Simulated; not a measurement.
The geometry is COD entry 9008909, unchecked; take it as a test cell. The listed cell was then made from it by scaling, straining or moving an atom.

TePd: DFT, PBEsol, all-electron LAPW, scalar-relativistic. What sets it apart from a plain run of this crystal: equal xx and yy strain of -2 %.

Command: `dft run input.yaml --threads 1 --pin off --max-ram 4096MiB --backend cpu --events-out ev --progress --plain --runs-dir out` The run took 75 s on 1 thread of AMD EPYC 7R43 64-Core Processor (Zen 3) (shared host), peak memory 0.84 GiB.

```yaml
crystal:
  lattice:
    - [4.069056269, 0.0, 0.0]
    - [-2.0345281346, 3.5239060984, 0.0]
    - [0.0, 0.0, 5.6719]
  atoms:
    - { symbol: Te, position: [0.3333333333, 0.6666666667, 0.25] }
    - { symbol: Te, position: [0.6666666667, 0.3333333333, 0.75] }
    - { symbol: Pd, position: [0.0, 0.0, 0.0] }
    - { symbol: Pd, position: [0.0, 0.0, 0.5] }
kpoints:
  mp_grid: { grid: [11, 11, 7] }
  band_path:
    path:
      - [0.0, 0.0, 0.0]
      - [0.5, 0.0, 0.0]
      - [0.3333333333, 0.3333333333, 0.0]
      - [0.0, 0.0, 0.0]
      - [0.0, 0.0, 0.5]
      - [0.5, 0.0, 0.5]
      - [0.3333333333, 0.3333333333, 0.5]
      - [0.0, 0.0, 0.5]
      - [0.5, 0.0, 0.5]
    npoints: 5
scf:
  occupations: { method: fermi_dirac, width: 0.03 }
hamiltonian:
  xc: pbesol
  pseudopotentials: { kind: all_electron, lapw: { basis_error: 0.001 } }
output:
  forces: true
  stress: true
  eigenvalues: true
```

Output:

```
LAPW: plane waves up to 8.352 Å⁻¹, error target 1.0e-3 eV per atom; small_component_spin mean_spin; Pd in spheres of 1.378 Å, 28 of its electrons in bands, Dirac shells []; Te in spheres of 1.366 Å, 24 of its electrons in bands, Dirac shells []
Engine: dft
Pseudopotentials: kind: all_electron
Pseudopotential: Te, LAPW, valence charge 24, Koelling and Harmon's equation, gaussian nucleus
Pseudopotential: Pd, LAPW, valence charge 28, Koelling and Harmon's equation, gaussian nucleus
Functional definition: PBEsol
  exchange = pbesol_x
  correlation = pbesol_c
Crystal: 4 atoms, lattice volume = 81.329 Å³
Basis set: ecut = 265.7631169742247 eV, 807 PW (Γ), exchange–correlation at level 2
Bands: 63, of which v1, the nominal top of the filled ones, is band 52 counted from 1 (51 counted from 0)
Symmetry: 24 space group operations
Space group: P63/mmc (ITA 194), of the structure as read, at distance tolerance 4.3e-5 Å
k-points: 64 of 847
Non-local potential: Te, projectors of the file, none
Non-local potential: Pd, projectors of the file, none
Initial density: superposition of atomic densities (chi_scale 0.1, normalization cell, long waves kept (reshape's long-wave potential 0.00 eV rms))
Initial wavefunctions: plane waves of lowest kinetic energy (no species holds an atomic orbital)
Functional: x = pbesol(κ = 0.804, μ = 0.12345679012345678), c = pbesol(β = 0.046)
iter 1 solved again at ethr=4.25e-3 eV; its pass at ethr=1.00e-1 eV (dr2=4.42e0 eV) is discarded
SCF iter   1: F=—  HF=-644097.766425 eV  |F-HF|=—  |Δ(HF+E_count)|=         —  Δρ=5.72e-2  dr2=4.42e0  ethr=4.25e-3  ⟨swp⟩=2.0  Hψ=25280  notcnv=0
preconditioner: auto → LDOS  [metal: Δε(μ)=0.001 eV  Ē_g=10.197 eV  σ=0.030 eV  W_gap=0.01  n_scr=22 (ndim 8)  ℏωp=23.3 eV  f_vac=0.054  D(μ)=3.20/eV (n_scr^D=22)  β→1.0]
iter 2 solved again at ethr=1.75e-4 eV; its pass at ethr=4.25e-3 eV (dr2=1.82e-1 eV) is discarded
SCF iter   2: F=—  HF=-644095.027537 eV  |F-HF|=—  |Δ(HF+E_count)|=    2.74e0  Δρ=1.37e-2  dr2=1.82e-1  ethr=1.75e-4  ⟨swp⟩=2.0  Hψ=20481  notcnv=0
SCF iter   3: F=—  HF=-644094.462581 eV  |F-HF|=—  |Δ(HF+E_count)|=   5.65e-1  Δρ=6.58e-3  dr2=5.05e-2  ethr=1.75e-4  ⟨swp⟩=3.0  Hψ=13621  notcnv=0
SCF iter   4: F=—  HF=-644094.353526 eV  |F-HF|=—  |Δ(HF+E_count)|=         —  Δρ=2.08e-3  dr2=6.31e-3  ethr=4.86e-5  ⟨swp⟩=2.0  Hψ=12076  notcnv=0
the basis was enlarged: its passes take 468.7 KiB over the memory plan, 1 of 1 planned eigensolver slots
SCF iter   5: F=—  HF=-644094.346890 eV  |F-HF|=—  |Δ(HF+E_count)|=   6.64e-3  Δρ=4.48e-4  dr2=3.24e-4  ethr=6.06e-6  ⟨swp⟩=2.0  Hψ=11664  notcnv=0
SCF iter   6: F=—  HF=-644094.346658 eV  |F-HF|=—  |Δ(HF+E_count)|=   2.32e-4  Δρ=1.08e-4  dr2=1.32e-5  ethr=3.11e-7  ⟨swp⟩=2.0  Hψ=11663  notcnv=0
SCF iter   7: F=—  HF=-644094.346655 eV  |F-HF|=—  |Δ(HF+E_count)|=   3.50e-6  Δρ=2.46e-5  dr2=2.57e-7  ethr=1.27e-8  ⟨swp⟩=2.0  Hψ=11663  notcnv=0
SCF iter   8: F=-644094.346655 eV  HF=-644094.346655 eV  |F-HF|=3.38e-9  |Δ(HF+E_count)|=   2.09e-7  Δρ=3.40e-6  dr2=5.29e-9  ethr=2.47e-10  ⟨swp⟩=2.0  Hψ=11663  notcnv=0
SCF 1 converged in 8 iterations: F = -644094.346655 eV  dr2 = 5.29e-9
NSCF: frozen V_eff on 41 k-points
SCF converged after 8 iterations
Free energy (F): -644094.346655 eV
Harris-Foulkes:  -644094.346655 eV  (|F-HF|=3.38e-9)
Internal energy: -644094.339585 eV  (E = F + TS)
E sigma→0 (E₀):  -644094.343120 eV
Entropy (-TS):   -0.007070 eV (-1.768 meV/atom)
Fermi energy:    18.058130 eV
--- Per-component energies (eV) ---
  E_band       = -8435.881768
  E_kinetic    = 676752.839001
  E_xc         = -17139.361658
  E_electrostatic = -1303707.816927  (all electrons and nuclei)
  E_smearing   = -0.007070  (= −TS)
  E_closure    = 0.000000  (closes the sum)
  E_atoms      = -644076.961637  (free atoms, spherical and without spin; not in F)
  Σ components = -644094.346655   (vs F -644094.346655, Δ=0.00e0)
  Basis errors (estimates in eV, not in F): energy 3.4e-4 per atom: plane waves 3.1e-4 (1.7e-4 summed), levels above the bands 8.4e-147, relativity 1.6e-8, radial functions 2.8e-5, core shells 5.3e-8; eigenvalues (radial functions only) 1.7e-6; not estimated: angular momenta, meshes, grids; target (lapw.basis_error) 1.0e-3; muffin-tin radii Pd 1.378 Å, Te 1.366 Å
--- Forces (eV/Å), atoms counted from 1 ---
  atom   1  Te    -0.00000000     0.00000000    -0.00000000
  atom   2  Te     0.00000000    -0.00000000     0.00000000
  atom   3  Pd    -0.00000000    -0.00000000     0.00000000
  atom   4  Pd     0.00000000     0.00000000     0.00000000
  max |Σ_I F_I| component: 1.16e-18 eV/Å
--- Stress (GPa, compression-positive) ---
        5.317369      -0.000000      -0.000000
       -0.000000       5.317369      -0.000000
       -0.000000      -0.000000       2.304549
  P = ⅓ Tr σ = 4.3131 GPa (43.131 kbar)
--- Band table (eV; the first three rows and the last of 64) ---
  k-point 0: bands = ["-307.0552", "-307.0552", "-307.0552", "-307.0552", "-307.0130", "-307.0130", "-307.0130", "-307.0130", "-307.0006", "-307.0006", "-142.0128", "-142.0128", "-92.1223", "-92.1222", "-92.1155", "-92.1155", "-92.1155", "-92.1155", "-66.7526", "-66.7400", "-32.5997", "-32.5520", "-32.5520", "-32.5360", "-32.5360", "-32.4352", "-19.5697", "-19.5697", "-19.5612", "-19.5612", "-19.5609", "-19.5609", "-19.5586", "-19.5586", "-19.5562", "-19.5562", "4.1524", "6.6602", "11.0555", "12.2777", "12.2777", "13.2443", "14.0898", "14.0898", "14.5240", "14.5240", "15.5999", "15.5999", "16.9031", "16.9031", "17.5806", "18.4378", "19.9506", "19.9506", "20.2965", "21.6685", "23.2156", "23.2156", "26.2194", "26.2194", "26.4362", "27.1124", "27.9977"]
  k-point 1: bands = ["-307.0552", "-307.0552", "-307.0552", "-307.0552", "-307.0130", "-307.0130", "-307.0130", "-307.0130", "-307.0006", "-307.0006", "-142.0128", "-142.0128", "-92.1223", "-92.1222", "-92.1155", "-92.1155", "-92.1155", "-92.1155", "-66.7519", "-66.7406", "-32.5917", "-32.5512", "-32.5512", "-32.5368", "-32.5368", "-32.4434", "-19.5691", "-19.5691", "-19.5613", "-19.5613", "-19.5609", "-19.5608", "-19.5586", "-19.5586", "-19.5567", "-19.5567", "4.2341", "6.4401", "11.3743", "12.3508", "12.3508", "13.3283", "14.1425", "14.1425", "14.3327", "14.3327", "15.4202", "15.4202", "17.2431", "17.2431", "17.2949", "17.9281", "19.8723", "19.8723", "20.5780", "22.1078", "23.2701", "23.2701", "25.7499", "25.7499", "26.1533", "26.8204", "27.3297"]
  k-point 2: bands = ["-307.0552", "-307.0552", "-307.0552", "-307.0552", "-307.0130", "-307.0130", "-307.0130", "-307.0130", "-307.0006", "-307.0006", "-142.0128", "-142.0128", "-92.1223", "-92.1223", "-92.1155", "-92.1155", "-92.1155", "-92.1155", "-66.7502", "-66.7424", "-32.5690", "-32.5490", "-32.5490", "-32.5390", "-32.5390", "-32.4664", "-19.5676", "-19.5676", "-19.5618", "-19.5618", "-19.5609", "-19.5609", "-19.5587", "-19.5587", "-19.5577", "-19.5577", "4.4752", "5.9347", "12.1491", "12.5665", "12.5665", "13.5235", "13.8793", "13.8793", "14.2946", "14.2946", "15.1207", "15.1207", "16.6896", "16.9461", "17.9118", "17.9118", "19.6275", "19.6275", "21.2398", "22.8166", "23.4423", "23.4423", "24.9533", "24.9533", "25.4151", "25.6173", "27.9160"]
  k-point 63: bands = ["-307.0552", "-307.0552", "-307.0552", "-307.0552", "-307.0130", "-307.0130", "-307.0130", "-307.0130", "-307.0006", "-307.0006", "-142.0128", "-142.0128", "-92.1223", "-92.1223", "-92.1155", "-92.1155", "-92.1155", "-92.1155", "-66.7476", "-66.7448", "-32.5479", "-32.5474", "-32.5442", "-32.5438", "-32.5359", "-32.4994", "-19.5663", "-19.5661", "-19.5655", "-19.5620", "-19.5590", "-19.5585", "-19.5577", "-19.5573", "-19.5558", "-19.5558", "6.0346", "6.0564", "11.7858", "11.8791", "12.4262", "12.9479", "13.3639", "13.4115", "14.5868", "14.7964", "14.8365", "15.0147", "15.4357", "15.5232", "15.9127", "16.1247", "19.7738", "20.0671", "22.8349", "23.3390", "23.7003", "24.2069", "25.6601", "26.0557", "26.6736", "26.7994", "28.3094"]
```

Spin polarisation is left out, and whether a magnetic state lies lower isn't shown here.
